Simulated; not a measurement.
**ErSb: equation of state with PBE**

Crystal: ErSb.

```xyz
2
Lattice="0.0000 3.0530 3.0530 3.0530 0.0000 3.0530 3.0530 3.0530 0.0000" Properties=species:S:1:pos:R:3 pbc="T T T"
Er    0.0000    0.0000    0.0000
Sb    3.0530    3.0530    3.0530
```

| Item | Value |
| --- | --- |
| Program | unnamed code |
| Task | equation of state |
| Functional | PBE |
| Potentials or basis | built-in PAW |
| Cutoff | 420 eV |
| Density cutoff | 1680 eV |
| k mesh | 8 × 8 × 8 |
| Occupations | fermi-dirac, width 0.05 eV |
| Spin | collinear spin, ferromagnetic start |
| Starting moments | [3.0, 0.0] μB |

* Equilibrium volume: 30.37 Å³/atom (rough: see the caveat)
* Bulk modulus: 48 GPa (rough)

Energy against volume, from the lowest point:
| volume (Å³/atom) | energy (meV/atom) |
| --- | --- |
| 26.749 | 80.48 |
| 27.318 | 55.14 |
| 27.887 | 35.18 |
| 28.456 | 20.11 |
| 29.026 | 9.50 |
| 29.595 | 2.92 |
| 30.164 | 0.00 |

All runs of the series together: 4.1 min on 2 threads of Arm Neoverse V1 (shared host).

Caveat: the minimum lies near or beyond the end of the volumes run; without U or exact exchange the f levels are misplaced, which can close gaps and shift moments and volumes. The state reached can hang on the start; a lower one may exist.
